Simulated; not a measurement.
Density of states of TiSb2 (I4/mcm, a = 6.725 Å, b = 6.725 Å, c = 5.809 Å, α = 90.00°, β = 90.00°, γ = 90.00°), in states per eV and primitive cell, averaged over bins of 0.3 eV. Method: DFT PBE, scalar-relativistic, plane waves, PAW.

Cutoff 420 eV; k points 8×8×8 on the computed 6-atom cell (Γ-centred); Gaussian smearing, width 0.10 eV; no spin polarisation.

The cell is relaxed at this level. The states (both spins) are summed by tetrahedra on a 12×12×12 mesh at the self-consistent density. Energies are bin centres; the table starts no lower than −8 eV and ends at 6 eV, or lower where the solved bands end.

It is a metal at this level.

```tsv
E − E_F (eV)	total	Ti 3d	Sb 5p	Sb 5s	Ti 4s
-7.90	1.29	0.10	0.07	1.09	0.02
-7.60	0.02	0.00	0.00	0.02	0.00
-7.30	0.00	0.00	0.00	0.00	0.00
-7.00	0.00	0.00	0.00	0.00	0.00
-6.70	0.00	0.00	0.00	0.00	0.00
-6.40	0.00	0.00	0.00	0.00	0.00
-6.10	0.00	0.00	0.00	0.00	0.00
-5.80	0.14	0.01	0.11	0.00	0.01
-5.50	0.88	0.06	0.69	0.02	0.09
-5.20	3.10	0.27	2.39	0.13	0.24
-4.90	2.74	0.24	2.11	0.16	0.18
-4.60	3.26	0.26	2.53	0.21	0.20
-4.30	3.00	0.28	2.22	0.26	0.17
-4.00	3.30	0.32	2.43	0.32	0.16
-3.70	2.56	0.31	1.78	0.27	0.14
-3.40	2.65	0.41	1.83	0.24	0.12
-3.10	3.46	0.65	2.40	0.20	0.13
-2.80	3.75	0.73	2.63	0.19	0.12
-2.50	4.81	1.25	3.23	0.13	0.07
-2.20	4.79	1.26	3.21	0.15	0.05
-1.90	4.32	1.35	2.67	0.14	0.05
-1.60	4.55	1.54	2.72	0.11	0.05
-1.30	4.12	1.66	2.22	0.08	0.05
-1.00	5.44	2.82	2.33	0.09	0.06
-0.70	5.25	3.34	1.70	0.05	0.03
-0.40	3.66	2.32	1.21	0.03	0.01
-0.10	1.00	0.61	0.35	0.01	0.00
0.20	3.75	2.18	1.21	0.13	0.08
0.50	4.58	3.00	1.04	0.19	0.16
0.80	5.40	3.73	1.02	0.29	0.14
1.10	5.66	4.07	0.95	0.34	0.10
1.40	7.46	5.58	1.04	0.49	0.10
1.70	8.36	6.21	1.25	0.50	0.12
2.00	7.31	4.59	1.80	0.46	0.11
2.30	5.32	2.82	1.80	0.31	0.09
2.60	4.80	2.10	2.02	0.19	0.12
2.90	5.35	2.02	2.57	0.15	0.14
3.20	4.91	1.84	2.50	0.08	0.09
3.50	6.22	1.88	3.70	0.07	0.12
3.80	6.15	1.73	3.86	0.04	0.12
4.10	3.04	0.83	1.83	0.03	0.11
4.40	2.44	0.52	1.26	0.04	0.28
4.70	1.53	0.17	0.46	0.05	0.44
5.00	1.91	0.28	0.35	0.05	0.67
```

The columns after the total are the main Löwdin projections on the occupied valence shells of the potentials; 2 others are left out. The rest of the total lies in those, in shells that are empty in the free atom, which aren't projected, and between the atoms.

Spin-orbit coupling is left out, which matters for the bands of heavy elements.

Cost: 1 run of about 1.9 core-minutes, on Arm Neoverse V2 (shared hosts).